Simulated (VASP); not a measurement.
The system is SiRu.

```
CELL_PARAMETERS angstrom
2.91612 0.00000 0.00000
0.00000 2.91612 0.00000
0.00000 0.00000 2.91612
ATOMIC_POSITIONS crystal
Si 0.50000 0.50000 0.50000
Ru 0.00000 0.00000 0.00000
```

The cell comes from a database or a generator and needn't be the stable form of this composition.

* Program: VASP 6.6.1
* Task: relaxation of cell and atoms
* Functional: PBE
* Potentials or basis: VASP PAW PBE potentials, release 64 (Si, Ru_pv)
* Cutoff: 600 eV
* k mesh: 14 × 14 × 14
* Occupations: gaussian, width 0.1 eV
* Spin: no spin polarisation

At the start: pressure 5.4 GPa; volume 12.40 Å³/atom.

Problem. How do energy, volume and symmetry change on relaxing?

Solution. Over 3 steps the energy falls by 4.1 meV/atom and the volume is 12.65 Å³/atom (+2.1 %); space group Pm-3m (No. 221, to 0.05 Å).

The path:
```csv
step,energy change (eV),largest force (eV/Å),pressure (GPa),volume (Å³)
1,0.0000,0.0000,5.37,24.80
2,0.0219,0.0000,-9.11,26.32
3,-0.0082,0.0000,-0.06,25.31
```

Final structure:
```
CELL_PARAMETERS angstrom
2.93595 0.00000 0.00000
0.00000 2.93595 0.00000
0.00000 0.00000 2.93595
ATOMIC_POSITIONS crystal
Si 0.50000 0.50000 0.50000
Ru 0.00000 0.00000 0.00000
```

Cost: the PBE cell relaxation behind this (2 atoms in its input) needed 1.9 min (wall time) on one MPI rank of AMD EPYC 7R43 (Zen 3). Launch command: `mpirun -np 1 vasp_std > vasp.out`. The host was shared, so the time is rough.
